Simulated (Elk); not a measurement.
Momentum density of CaSi2 (P-3m1)

```xyz
3
Lattice="3.8500 0.0000 0.0000 -1.9250 3.3342 0.0000 0.0000 0.0000 5.2000" Properties=species:S:1:pos:R:3 pbc="T T T"
Ca    0.0000    0.0000    0.0000
Si    0.0000    2.2228    2.0800
Si    1.9250    1.1114    3.1200
```

The conventional cell has a = 3.850 Å, b = 3.850 Å, c = 5.200 Å, α = 90.00°, β = 90.00°, γ = 120.00°. Ca (atom 1) is surrounded by 6 Si at 3.04 Å. Si (atom 2) is surrounded by 3 Si at 2.45 Å.

Level of theory, where no other is named: PBEsol, all-electron APW+lo in Elk 11.2.3 with local patches, scalar-relativistic. k mesh 8×8×6, Fermi-Dirac smearing of 0.027 eV, RKmax 7.5. Cell and positions are as listed in the database, not relaxed. This phase needn't be the one found at ambient conditions.

The momentum density of the 18 electrons in bands (cores left out) is summed up to 8 bohr⁻¹ and integrated over planes: J(p) = ∬ ρ(p) d²p⊥, in electrons a cell per bohr⁻¹, impulse approximation, no correlation correction.

What are the directional profiles (Cartesian directions)?

```
p (bohr⁻¹)    J[x]    J[y]    J[z]
      0.00  10.386  10.175  10.115
      0.25   9.531   9.577   9.679
      0.50   7.588   7.794   7.906
      0.75   5.223   5.009   4.767
      1.00   2.410   2.541   2.483
      1.25   1.559   1.558   1.613
      1.50   1.060   1.067   1.069
      1.75   0.730   0.731   0.725
      2.00   0.499   0.494   0.493
      2.25   0.338   0.338   0.332
      2.50   0.236   0.237   0.237
      2.75   0.169   0.173   0.170
      3.00   0.130   0.130   0.130
      3.25   0.103   0.103   0.104
      3.50   0.085   0.084   0.082
      3.75   0.070   0.072   0.073
      4.00   0.061   0.061   0.062
```

How many electrons have |p| along the first direction under 4 bohr⁻¹?

Twice the area under J[x] is 17.48 (the cutoff trims the planes, and the coarse grid in p adds an error of a per cent or so) of 18; the rest lies at higher momentum, in the tails that orthogonality to the cores and any tightly bound shells give, or beyond the cutoff.

Limits of these numbers: this read-out of Elk was held against a second program or published values on a few crystals only; anisotropy of a metal carries mesh noise.

The Elk run behind this (3 atoms in its input, one SCF iteration) took 80 s of wall time on 2 threads of AMD EPYC 9R45 (Zen 5). Command: `OMP_NUM_THREADS=2 elk`. The host was shared with other jobs.
